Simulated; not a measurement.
# AlAs: response to strain

AlAs is deformed so: zz strain of +2 %. What stress and forces result, by LAPW, PAW and all-electron datasets made for the crystal?

Computed with an electronic-structure code (DFT PBE, scalar-relativistic, unless a step's input says otherwise).

## (1) The structure to begin with

Symmetry: F-43m, No. 216, cubic system. Conventional cell: a = 5.661 Å, b = 5.661 Å, c = 5.661 Å, α = 90.00°, β = 90.00°, γ = 90.00°. Al (site symmetry -43m) is surrounded by 4 As at 2.45 Å. As (site symmetry -43m) is surrounded by 4 Al at 2.45 Å.

Structure file:

```cif
data_structure
_symmetry_space_group_name_H-M 'P 1'
_symmetry_Int_Tables_number 1
_cell_length_a 4.0028
_cell_length_b 4.0028
_cell_length_c 4.0028
_cell_angle_alpha 60.000
_cell_angle_beta 60.000
_cell_angle_gamma 60.000
_cell_volume 45.35
loop_
_atom_site_label
_atom_site_type_symbol
_atom_site_fract_x
_atom_site_fract_y
_atom_site_fract_z
_atom_site_occupancy
Al1 Al 0.00000 0.00000 0.00000 1
As1 As 0.75000 0.75000 0.75000 1
```

Atoms are numbered in the order of the input: Al1, As2.

## (2) After the deformation

Space group F-43m before, I-4m2 after.

## (3) LAPW, all electrons

The input, input.yaml:

```yaml
crystal:
  lattice:
    - [0.0, 2.8304, 2.887008]
    - [2.8304, 0.0, 2.887008]
    - [2.8304, 2.8304, 0.0]
  atoms:
    - { symbol: Al, position: [0.0, 0.0, 0.0] }
    - { symbol: As, position: [0.75, 0.75, 0.75] }
kpoints:
  mp_grid: { grid: [10, 10, 10] }
  band_path:
    path:
      - [0.0, 0.0, 0.0]
      - [0.5, 0.0, 0.5]
      - [0.75, 0.25, 0.5]
      - [0.5, 0.5, 0.5]
      - [0.0, 0.0, 0.0]
      - [0.5, 0.5, 0.0]
      - [0.6298539023, 0.6298539023, 0.2597078047]
      - [0.3701460977, 0.3701460977, 0.7402921953]
      - [0.0, 0.0, 0.0]
    npoints: 5
scf:
  occupations: { method: fermi_dirac, width: 0.05 }
hamiltonian:
  xc: pbe
  pseudopotentials: { kind: all_electron, lapw: { basis_error: 0.0005 } }
output:
  forces: true
  stress: true
  eigenvalues: true
```

Started as:

```sh
$ dft run input.yaml --threads 1 --pin off --max-ram 3072MiB --backend cpu --events-out ev --progress --plain --runs-dir out
```

## (4) PAW on the default files

The input, input.yaml:

```yaml
crystal:
  lattice:
    - [0.0, 2.8304, 2.887008]
    - [2.8304, 0.0, 2.887008]
    - [2.8304, 2.8304, 0.0]
  atoms:
    - { symbol: Al, position: [0.0, 0.0, 0.0] }
    - { symbol: As, position: [0.75, 0.75, 0.75] }
kpoints:
  mp_grid: { grid: [10, 10, 10] }
scf:
  occupations: { method: fermi_dirac, width: 0.05 }
hamiltonian:
  xc: pbe
  pseudopotentials: { kind: paw }
output:
  forces: true
  stress: true
  eigenvalues: true
  efg: { contact_densities: true }
  write_density: true
  write_potential: true
  elf: true
  volumetric_format: npy
```

## (5) Datasets made for this crystal

Edit input.yaml of step 4 so:

```diff
@@ -14,3 +14,3 @@
   xc: pbe
-  pseudopotentials: { kind: paw }
+  pseudopotentials: { kind: all_electron, datasets: crystal }
 output:
@@ -20,5 +20 @@
   efg: { contact_densities: true }
-  write_density: true
-  write_potential: true
-  elf: true
-  volumetric_format: npy
```

(Steps that only read results are left out.)

What does the calculation give? Wanted: pressure; largest shear or deviatoric stress.

The runs gave:

| quantity | value |
| --- | --- |
| pressure | LAPW 1.08, PAW 1.09, crystal datasets 1.07 GPa |
| largest shear or deviatoric stress (LAPW) | 0.75 GPa |

The largest part of the stress beyond the pressure is 0.75 GPa in size, in the zz component; the atoms are carried along and not relaxed. No run of the undeformed cell stands beside it, so the pressure holds what the given cell had before the change. PAW: stress within 0.02 GPa of LAPW. Crystal datasets: stress within 0.01 GPa of LAPW.

Timing: 3 timed runs behind this (inputs of 2 atoms) took 6.9 to 26 s of wall time each, on one thread of Intel Xeon Platinum 8488C (Sapphire Rapids). The hosts were shared, so the times are rough. The program was a development build.
